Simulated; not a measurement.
Input

```yaml
crystal:
  lattice:
    - [0.0, 2.5422164298, 2.5422164298]
    - [2.5422164298, 0.0, 2.5422164298]
    - [2.5422164298, 2.5422164298, 0.0]
  atoms:
    - { symbol: Th, position: [0.0, 0.0, 0.0] }
hamiltonian:
  xc: pbe
  pseudopotentials:
    kind: paw
    paw:
      Th: "pseudopotentials/Th.paw"
basis:
  ecutwfc: 420
  fft_grid_basis: typed
kpoints:
  mp_grid: { grid: [18, 18, 18], shift: [0, 0, 0] }
magnetization:
  spin_polarized: false
scf:
  occupations: { method: fermi_dirac, width: 0.1 }
```

Terminal output

```
Engine: dft, aarch64-unknown-linux-gnu
Pseudopotentials: kind: paw
Pseudopotential: Th, paw, valence charge 12, recommended cutoff 420 eV (normal) 
Functional definition: PBE
  parameter kappa = 0.804
  parameter beta = 0.06672455060314922
  exchange = pbe_x(kappa = kappa, mu = beta*pi^2/3)
  correlation = pbe_c(beta = beta)
Crystal: 1 atoms, lattice volume = 32.860 Å³
Basis set: ecut = 420 eV, 645 PW (Γ)
Bands: 10, of which v1, the nominal top of the filled ones, is band 6 counted from 1 (5 counted from 0)
Symmetry: 48 space group operations
Space group: Fm-3m (ITA 225), of the structure as read, at distance tolerance 3.2e-5 Å
k-points: 195 of 5832
Non-local potential: Th, projectors of the file, l = 0: 3, l = 1: 2, l = 2: 2, l = 3: 3
PAW form: soft (Blöchl's): semilocal exchange-correlation on the pseudo side does not see the compensation charge
PAW one-centre angular grid: Th, 590 points (default); XC on 64 Gauss nodes
Initial density: superposition of atomic densities (neutral atoms: chi_scale 0, normalization atom), corrected by the library's trained network
Initial wavefunctions: pseudopotential atomic-orbital guess
Functional: x = pbe(κ = 0.804, μ = 0.2195149727645171), c = pbe(β = 0.06672455060314922)
SCF iter   1: F=—  HF=-13233.686835 eV  |F-HF|=—  |Δ(HF+E_count)|=         —  Δρ=4.99e-3  dr2=3.31e-3  ethr=1.77e-3  ⟨swp⟩=4.1  Hψ=9751  notcnv=0
SCF iter   2: F=—  HF=-13233.687905 eV  |F-HF|=—  |Δ(HF+E_count)|=   1.07e-3  Δρ=2.90e-3  dr2=1.16e-3  ethr=2.76e-5  ⟨swp⟩=1.7  Hψ=3808  notcnv=0
SCF iter   3: F=—  HF=-13233.688359 eV  |F-HF|=—  |Δ(HF+E_count)|=   4.54e-4  Δρ=1.71e-4  dr2=5.00e-6  ethr=9.63e-6  ⟨swp⟩=2.6  Hψ=3211  notcnv=0
SCF iter   4: F=—  HF=-13233.688365 eV  |F-HF|=—  |Δ(HF+E_count)|=   5.90e-6  Δρ=2.89e-5  dr2=2.73e-7  ethr=4.17e-8  ⟨swp⟩=2.3  Hψ=2996  notcnv=0
iter 5 did not close the SCF: its close was put off for the readings that it lacked (scf_convergence_deferred on its scf_iter line)
SCF iter   5: F=-13233.688365 eV  HF=-13233.688365 eV  |F-HF|=3.00e-8  |Δ(HF+E_count)|=   5.45e-8  Δρ=1.03e-5  dr2=4.42e-8  ethr=2.28e-9  ⟨swp⟩=2.0  Hψ=3244  notcnv=0
SCF iter   6: F=-13233.688365 eV  HF=-13233.688365 eV  |F-HF|=9.99e-10  |Δ(HF+E_count)|=   1.28e-8  Δρ=2.27e-6  dr2=1.88e-9  ethr=3.68e-10  ⟨swp⟩=1.0  Hψ=6108  notcnv=0
SCF 1 converged in 6 iterations: F = -13233.688365 eV  dr2 = 1.88e-9
SCF converged after 6 iterations
Free energy (F): -13233.688365 eV
Harris-Foulkes:  -13233.688365 eV  (|F-HF|=9.99e-10)
Internal energy: -13233.641721 eV  (E = F + TS)
E sigma→0 (E₀):  -13233.665043 eV
Entropy (-TS):   -0.046644 eV (-46.644 meV/atom)
Fermi energy:    15.321780 eV
--- Per-component energies (eV) ---
  E_band       = -4.266189
  E_kinetic    = 224.906327
  E_local      = -326.472381  (includes V_loc(G=0)·N_el)
  E_nonlocal   = 159.060258
  E_hartree    = 80.888895
  E_xc         = -388.078178
  E_vxc        = -176.758300  (∫ρ·V_xc dr)
  E_paw        = -12049.040408  (= ΣΔE_a)
  E_vpaw       = -46.780607  (= ΣTr[D̂ρ^β])
  E_aug_tail   = -0.000001  (compensation charges beyond the density's cutoff)
  E_ewald      = -934.906232
  E_smearing   = -0.046644  (= −TS)
  E_closure    = 0.000000  (closes the sum)
  Σ components = -13233.688365   (vs F -13233.688365, Δ=0.00e0)
```

Time and hardware: the run behind this took 1.5 s (wall time) on 4 threads (processor not recorded). The program was a development build.
